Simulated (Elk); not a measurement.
Crystal: MnO.

```
Mn O
1.0
     0.00000    2.22391    2.22391
     2.22391    0.00000    2.22391
     2.22391    2.22391    0.00000
Mn O
1 1
Direct
  0.00000 0.00000 0.00000
  0.50000 0.50000 0.50000
```

The cell is a database's computed one.

Base run:

```yaml
Program: Elk 11.2.3 (patched build)
Functional: TB-mBJ
Potentials_or_basis: APW+lo
rgkmax: 8
k_mesh: 10 × 10 × 10
Occupations: fermi-dirac, width 0.05 eV
Spin: collinear spin, ferromagnetic start
Seed_fields_in_the_spheres: "[4.0, 0.0] a.u."
```

Its results: net moment -5.00 μB per cell; site moments Mn -4.57; O -0.29 μB.

Question: The run is repeated on the same cell with these changes: functional from TB-mBJ to PBE. What comes out?

Answer: Net moment 4.79 μB per cell; site moments Mn +4.31; O +0.21 μB.

Caveats: no other magnetic states were tried; a cell with one magnetic atom can't hold antiferromagnetic order, which such compounds often take; this is a model potential without an energy functional, so only levels have meaning (some runs); the moments came out against the seed fields (some runs); their overall sign has no meaning (some runs).

Wall time of the runs with 2 atoms in the input: PBE band structure, 52 s; TB-mBJ band structure, 4.6 min. They ran on 4 threads of Arm Neoverse V1. Launch command: `OMP_NUM_THREADS=4 elk`. Each time covers all that its run computed. The hosts were shared with other jobs.
